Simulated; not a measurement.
# LiTiO2 (R-3m): reference runs

Aim: a first look at LiTiO2 with PBE, on the cell as given and on a disturbed one.

Everything below comes from runs of the program. Logs are shortened: lines on timing, memory, paths and dates and some standing lists are left out, and cuts for length are marked.

**1. The crystal as given**

It takes space group R-3m (No. 166, trigonal). The conventional cell has a = 2.916 Å, b = 2.916 Å, c = 15.035 Å, α = 90.00°, β = 90.00°, γ = 120.00°. Ti (site symmetry -3m) has 6 O at 2.06 Å as nearest neighbours. O (site symmetry 3m) is surrounded by 3 Ti at 2.06 Å and 3 Li at 2.14 Å. Li (site symmetry -3m) has 6 O at 2.14 Å as nearest neighbours.

The cell comes from a database or a generator and needn't be the stable form of this composition.

**2. Single point, PBE**

Input file input.yaml:

```yaml
crystal:
  lattice:
    - [1.458215991, 0.8419013949, 5.011788841]
    - [-1.458215991, 0.8419013949, 5.011788841]
    - [0.0, -1.6838027899, 5.011788841]
  atoms:
    - { symbol: Ti, position: [0.0, 0.0, 0.0] }
    - { symbol: O, position: [0.74599, 0.74599, 0.74599] }
    - { symbol: O, position: [0.25401, 0.25401, 0.25401] }
    - { symbol: Li, position: [0.5, 0.5, 0.5] }
hamiltonian:
  xc: pbe
  pseudopotentials: { kind: paw }
kpoints:
  mp_grid: { grid: [11, 11, 11] }
scf:
  occupations: { method: fermi_dirac, width: 0.05 }
output:
  forces: true
  stress: true
  eigenvalues: true
  write_density: true
  write_potential: true
  elf: true
  volumetric_format: npy
```

Potentials or basis: built-in PAW.

Started as:

```bash
$ dft run input.yaml --threads 2 --pin off --max-ram 5120MiB --backend cpu --events-out ev --progress --plain --runs-dir out
```

Log:

```text
Warning: RAYON_NUM_THREADS=2 ignored (pool sized by the plan → 2); use --threads N
basis.fft_grid_basis auto: the FFT boxes are laid along the combinations [[1, -1, 0], [0, 1, 0], [0, -1, 1]] of the cell's own vectors, 2.916, 5.287 and 2.916 Å long. The dense box has 20×36×20 points. Along the cell's own vectors, as sized, it would have 36×36×36, 3.24 times as many. Of the 12 symmetry operations that the crystal satisfies within crystal.symmetry.tolerance (time reversal apart; of a slab, those that keep its plane) the dense box along the cell's own vectors carries 12, and the one as laid loses 8 of those. basis.fft_grid_basis: typed keeps the cell's own vectors: state it where this run's energies or levels are differenced outside the engine with another run's, or held beside a run that keeps those vectors. Those combinations have planes normal to reciprocal vector 3, as the cell's own vectors have. Each planar average written beside output.write_density, output.write_potential has a row for each plane of the box: 20. The volumetric files lie along those combinations, not along the cell's own vectors: a cube or XSF file states them, and fields.json those of NumPy files.
Engine: dft, x86_64-unknown-linux-gnu
Pseudopotentials: kind: paw
Pseudopotential: Ti, paw, valence charge 12, recommended cutoff 420 eV (normal), Ti.paw
Pseudopotential: O, paw, valence charge 6, recommended cutoff 420 eV (normal), O.paw
Pseudopotential: Li, paw, valence charge 3, recommended cutoff 420 eV (normal), Li.paw
Functional definition: PBE
  parameter kappa = 0.804
  parameter beta = 0.06672455060314922
  exchange = pbe_x(kappa = kappa, mu = beta*pi^2/3)
  correlation = pbe_c(beta = beta)
Crystal: 4 atoms, lattice volume = 36.917 Å³
Basis set: ecut = 420 eV, 713 PW (Γ), FFT grids on a1−a2, a2, −a2+a3, exchange–correlation on 40×72×40 points (8 copies of the dense FFT grid, shifted against one another)
Bands: 18, of which v1, the nominal top of the filled ones, is band 14 counted from 1 (13 counted from 0)
Symmetry: 12 space group operations
Space group: R-3m (ITA 166), of the structure as read, at distance tolerance 3.3e-5 Å
k-points: 146 of 1331
Non-local potential: Ti, projectors of the file, l = 0: 3, l = 1: 2, l = 2: 3, l = 3: 1
Non-local potential: O, projectors of the file, l = 0: 2, l = 1: 2, l = 2: 1
Non-local potential: Li, projectors of the file, l = 0: 3, l = 1: 2, l = 2: 1
PAW form: soft (Blöchl's): semilocal exchange-correlation on the pseudo side does not see the compensation charge
PAW one-centre angular grid: Ti, 590 points (default); XC on 64 Gauss nodes
PAW one-centre angular grid: O, 110 points (default); XC on 64 Gauss nodes
PAW one-centre angular grid: Li, 110 points (default); XC on 64 Gauss nodes
Initial density: superposition of atomic densities (neutral atoms: chi_scale 0, normalization atom), corrected by the library's trained network
Initial wavefunctions: pseudopotential atomic-orbital guess
Functional: x = pbe(κ = 0.804, μ = 0.2195149727645171), c = pbe(β = 0.06672455060314922)
SCF iter   1: F=—  HF=-3844.726805 eV  |F-HF|=—  |Δ(HF+E_count)|=         —  Δρ=3.25e-3  dr2=5.59e-3  ethr=1.77e-3  ⟨swp⟩=4.7  Hψ=10714  notcnv=0
preconditioner: auto → Kerker (q_TF=auto, 2.590 Å⁻¹)  [metal: Δε(μ)=0.028 eV  Ē_g=10.678 eV  σ=0.050 eV  W_gap=0.14  n_scr=10 (ndim 8)  ℏωp=25.2 eV  f_vac=0.000  D(μ)=2.06/eV (n_scr^D=22)]
SCF iter   2: F=—  HF=-3844.726496 eV  |F-HF|=—  |Δ(HF+E_count)|=   3.09e-4  Δρ=1.81e-3  dr2=2.28e-3  ethr=2.07e-5  ⟨swp⟩=1.8  Hψ=4120  notcnv=0
SCF iter   3: F=—  HF=-3844.726124 eV  |F-HF|=—  |Δ(HF+E_count)|=   3.72e-4  Δρ=3.75e-4  dr2=1.80e-4  ethr=8.45e-6  ⟨swp⟩=2.0  Hψ=3540  notcnv=0
SCF iter   4: F=—  HF=-3844.726080 eV  |F-HF|=—  |Δ(HF+E_count)|=   4.44e-5  Δρ=1.52e-4  dr2=1.15e-5  ethr=6.66e-7  ⟨swp⟩=2.0  Hψ=3498  notcnv=0
SCF iter   5: F=—  HF=-3844.726055 eV  |F-HF|=—  |Δ(HF+E_count)|=   2.46e-5  Δρ=6.35e-5  dr2=1.55e-6  ethr=4.24e-8  ⟨swp⟩=2.0  Hψ=3616  notcnv=0
SCF iter   6: F=—  HF=-3844.726056 eV  |F-HF|=—  |Δ(HF+E_count)|=   4.59e-7  Δρ=1.75e-5  dr2=3.43e-7  ethr=5.76e-9  ⟨swp⟩=2.6  Hψ=4249  notcnv=0
SCF iter   7: F=-3844.726056 eV  HF=-3844.726056 eV  |F-HF|=2.54e-9  |Δ(HF+E_count)|=   7.47e-8  Δρ=4.76e-6  dr2=8.44e-9  ethr=3.70e-10  ⟨swp⟩=8.0  Hψ=14445  notcnv=0
SCF 1 converged in 7 iterations: F = -3844.726056 eV  dr2 = 8.44e-9
SCF converged after 7 iterations
Free energy (F): -3844.726056 eV
Harris-Foulkes:  -3844.726056 eV  (|F-HF|=2.54e-9)
Internal energy: -3844.709413 eV  (E = F + TS)
E sigma→0 (E₀):  -3844.717734 eV
Entropy (-TS):   -0.016643 eV (-4.161 meV/atom)
Fermi energy:    11.644964 eV
--- Per-component energies (eV) ---
  E_band       = -247.830030
  E_kinetic    = 648.141872
  E_local      = -1726.271892  (includes V_loc(G=0)·N_el)
  E_nonlocal   = 68.956940
  E_hartree    = 671.247656
  E_xc         = -258.340134
  E_vxc        = -327.582703  (∫ρ·V_xc dr)
  E_paw        = -1383.967548  (= ΣΔE_a)
  E_vpaw       = -253.572377  (= ΣTr[D̂ρ^β])
  E_aug_tail   = 0.004964  (compensation charges beyond the density's cutoff)
  E_ewald      = -1864.481272
  E_smearing   = -0.016643  (= −TS)
  E_closure    = -0.000000  (closes the sum)
  Σ components = -3844.726056   (vs F -3844.726056, Δ=0.00e0)
--- Forces (eV/Å), atoms counted from 1 ---
  atom   1  Ti    -0.00000000    -0.00000000     0.00000000
  atom   2  O     -0.00000000     0.00000000    -0.08533537
  atom   3  O     -0.00000000    -0.00000000     0.08533537
  atom   4  Li    -0.00000000     0.00000000     0.00000000
  max |Σ_I F_I| component: 9.25e-18 eV/Å
--- Stress (GPa, compression-positive) ---
       -0.877349       0.000000       0.000000
        0.000000      -0.877349       0.000000
        0.000000       0.000000      -1.447060
  P = ⅓ Tr σ = -1.0673 GPa (-10.673 kbar)
--- Band table (eV; the first three rows and the last of 146) ---
  k-point 0: bands = ["-46.5835", "-34.5285", "-22.8809", "-22.6100", "-22.6100", "-8.9315", "-7.7314", "3.8476", "6.1030", "6.1030", "7.7107", "8.1027", "8.1027", "11.9511", "11.9511", "12.3016", "14.6421", "14.6421"]
  k-point 1: bands = ["-46.5764", "-34.5266", "-22.8677", "-22.6631", "-22.6204", "-8.8397", "-7.7456", "3.9800", "5.8635", "6.1354", "7.6831", "7.8104", "7.9730", "11.9064", "12.1024", "12.3562", "14.4534", "14.6552"]
  k-point 2: bands = ["-46.5572", "-34.5213", "-22.8346", "-22.8009", "-22.6483", "-8.5959", "-7.7788", "4.3290", "5.4713", "6.1930", "6.7052", "7.7011", "7.7740", "11.7120", "12.4592", "12.5866", "14.2979", "14.7062"]
  k-point 145: bands = ["-46.5763", "-34.5268", "-22.8680", "-22.6632", "-22.6204", "-8.6708", "-7.9545", "4.9761", "5.5176", "6.1926", "6.8049", "7.5888", "7.8840", "11.8987", "12.1166", "12.4736", "14.4262", "14.6541"]
```

rho_z.tsv:

```text
# z_ang	rho[e/angstrom^3]
# format = dft-planar-average/11
# lattice	1.458215991	0.841901395	5.011788841
# lattice	-1.458215991	0.841901395	5.011788841
# lattice	0.000000000	-1.683802790	5.011788841
# sites	4
# site	22	0.000000000	0.000000000	0.000000000
# site	8	0.000000000	-0.000000000	11.216233072
# site	8	0.000000000	-0.000000000	3.819133451
# site	3	0.000000000	-0.000000000	7.517683262
0.000000	9.813383e-1
0.264354	9.712463e-1
0.528708	9.374480e-1
0.793062	8.747994e-1
1.057416	7.880935e-1
1.321770	6.946047e-1
[... 12 lines left out ...]
4.758372	9.374480e-1
5.022726	9.712463e-1
```

Wall time 4.9 s (2 threads of Intel Xeon at 2.70GHz, shared host); peak memory 0.41 GiB.

What came out:

```
Free energy            : -3844.7261 eV
Pressure               : -1.1 GPa
Largest force          : 0.085 eV/Å
Band gap on the k mesh : none (metal or under the smearing width)
```

Forces on the atoms (eV/Å):
```
Ti   0.000  0.000  0.000
O    0.000  0.000 -0.085
O    0.000  0.000  0.085
Li   0.000  0.000  0.000
```

Levels at points of the mesh, in eV from the Fermi level:
```tsv
k point	band 9	band 10	band 11	band 12	band 13	band 14	band 15	band 16	band 17	band 18
(0.00, 0.00, 0.00)	-5.54	-5.54	-3.93	-3.54	-3.54	0.31	0.31	0.66	3.00	3.00
```

Caveat: the pressure holds a Pulay correction of +0.6 GPa for the finite cutoff; an odd number of electrons without spin polarisation forces a metal; a magnetic or distorted state may lie lower; semilocal functionals often make such compounds metallic where correlation or magnetic order opens a gap, which also shifts bond lengths.

**3. Single point, PBE (atoms moved at random, drawn with an rms of 0.05 Å)**

Input file input.yaml:

```yaml
crystal:
  lattice:
    - [1.458215991, 0.8419013949, 5.011788841]
    - [-1.458215991, 0.8419013949, 5.011788841]
    - [0.0, -1.6838027899, 5.011788841]
  atoms:
    - { symbol: Ti, position: [-0.003733, -0.016785, 0.016794] }
    - { symbol: O, position: [0.748849, 0.763903, 0.723365] }
    - { symbol: O, position: [0.259049, 0.261088, 0.241841] }
    - { symbol: Li, position: [0.489985, 0.50443, 0.508751] }
hamiltonian:
  xc: pbe
  pseudopotentials: { kind: paw }
kpoints:
  mp_grid: { grid: [11, 11, 11] }
scf:
  occupations: { method: fermi_dirac, width: 0.05 }
output:
  forces: true
  stress: true
  eigenvalues: true
```

Potentials or basis: built-in PAW.

Started as:

```bash
$ dft run input.yaml --threads 2 --pin off --max-ram 5120MiB --backend cpu --events-out ev --progress --plain --runs-dir out
```

Wall time 19 s (2 threads of Intel Xeon at 2.70GHz, shared host); peak memory 0.74 GiB.

Results (log left out):

```yaml
Free_energy: -3844.6745 eV
Pressure: 0.2 GPa
Largest_force: 1.048 eV/Å
Band_gap_on_the_k_mesh: none (metal or under the smearing width)
```

Forces in eV/Å, atoms in the order of the input:
```
Ti  -0.300  0.896  0.454
O    0.169 -0.562 -0.080
O    0.114 -0.373 -0.225
Li   0.017  0.039 -0.149
```

Stress tensor (GPa, compression positive):
```
-0.07  0.09  0.14
 0.09  0.80 -0.93
 0.14 -0.93 -0.04
```

Levels at points of the mesh, in eV from the Fermi level:
```
           k point  band 11  band 12  band 13  band 14  band 15  band 16
(0.00, 0.00, 0.00)    -4.01    -3.66    -3.64     0.33     0.37     0.67
```

Caveat: the pressure holds a Pulay correction of +0.6 GPa for the finite cutoff; an odd number of electrons without spin polarisation forces a metal; a magnetic or distorted state may lie lower; semilocal functionals often make such compounds metallic where correlation or magnetic order opens a gap, which also shifts bond lengths.
